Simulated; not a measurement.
## SiC (Moissanite 3C) under changes of volume

One of the cells (10.346 Å³/atom); the others are scaled copies at fixed shape and fractional positions:

```
CELL_PARAMETERS angstrom
0.00000 2.17900 2.17900
2.17900 0.00000 2.17900
2.17900 2.17900 0.00000
ATOMIC_POSITIONS crystal
Si 0.00000 0.00000 0.00000
C 0.75000 0.75000 0.75000
```

- Program: an electronic-structure code
- Functional: revPBE0
- Potentials or basis: built-in PAW
- Cutoff: 420 eV (not typed: the program's choice for these potentials)
- k mesh: 5 × 5 × 5
- Occupations: fermi-dirac, width 0.05 eV
- Spin: no spin polarisation

| volume (Å³/atom) | energy over the lowest point (meV/atom) | pressure (GPa) |
| --- | --- | --- |
| 9.725 | ? | ? |
| 9.932 | 13.88 | 10.6 |
| 10.139 | 3.59 | 5.3 |
| 10.346 | 0.00 | 0.4 |
| 10.553 | 2.35 | -4.0 |
| 10.760 | 10.17 | -8.0 |
| 10.967 | 22.82 | -11.6 |

What does the run at 9.725 Å³/atom give?

Energy over the lowest point 31.32 meV/atom; pressure 16.5 GPa.

Worked out: A Birch-Murnaghan fit of order 3 (a polynomial in V^(-2/3)) to the other rows has its minimum at 10.36 Å³/atom with B0 = V·E''(V) = 230 GPa and B' = 4.2. It gives 31.57 meV/atom at 9.725 Å³/atom, against the run's 31.32, and -dE/dV = 16.8 GPa, against 16.5.

Energies are extrapolated to zero smearing.

Caveats: all runs use coarse meshes; the PAW data sets come from PBE, with cores solved anew for the run's functional, which leaves a small shift of forces and pressure; the thresholds are loose for stress.

Run times: 7 timed runs behind this (revPBE0 single point; inputs of 2 atoms) took 3.4 to 4.5 s of wall time each (median 3.5 s), on 2 threads of Arm Neoverse V1. Launch command: `dft run input.yaml --threads 2 --pin off --max-ram 5632MiB --backend cpu --events-out ev --progress --plain --runs-dir out`. The hosts were shared, and the program was a development build.
